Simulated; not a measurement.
All-electron card of NbRu

```
CELL_PARAMETERS angstrom
3.05347 0.00000 0.00000
0.00000 3.05347 0.00000
0.00000 0.00000 3.42502
ATOMIC_POSITIONS crystal
Nb 0.00000 0.00000 0.00000
Ru 0.50000 0.50000 0.50000
```

Atom numbers follow the list: Nb1, Ru2.

Structure from Materials Project entry mp-432 (possibly hypothetical), not relaxed further.

Spin polarisation is left out, and whether a magnetic state lies lower isn't shown here.

Levels of theory: DFT, r2SCAN, all-electron LAPW, scalar-relativistic; DFT, r2SCAN, PAW with the program's default frozen-core files, scalar-relativistic.

For LAPW: a Γ-centred 13×13×12 k mesh, Fermi–Dirac smearing of 0.03 eV, basis error target 0.25 meV/atom, no spin polarisation. PAW takes a cutoff of 500 eV at this cell (files made with PBE, cores remade for this functional). The runs share mesh, smearing and spin set-up. Values come from LAPW unless marked.

```
Pressure at this cell                                                                                                  : -29.9 kbar
Band gap                                                                                                               : none: with an odd electron count and no spin polarisation the bands can't all be full, a metal in this set-up (spin order or a larger cell could open a gap)
Stress xx, yy, zz (compression positive)                                                                               : -2.61, -2.61, -3.75 GPa
Density of states at the Fermi level (0.2 eV bin)                                                                      : 2.35 states/eV per cell
Löwdin charges (with 0.16 e of the cell spilling out of the atomic basis, so their sizes and signs hang on that basis) : Nb1 0.17, Ru2 -0.01 e
Bader charges (from the PAW run)                                                                                       : Nb1 +1.13, Ru2 -1.13 e
Volume per atom                                                                                                        : 15.97 Å³
```

Of two timed runs behind this (inputs of 2 atoms), the shorter took 37 s of wall time and the longer 2.1 min, on one thread of Arm Neoverse V1. Launch command: `dft run input.yaml --threads 1 --pin off --max-ram 2048MiB --backend cpu --events-out ev --progress --plain --runs-dir out`. The hosts were shared, so the times are rough. The program was a development build.
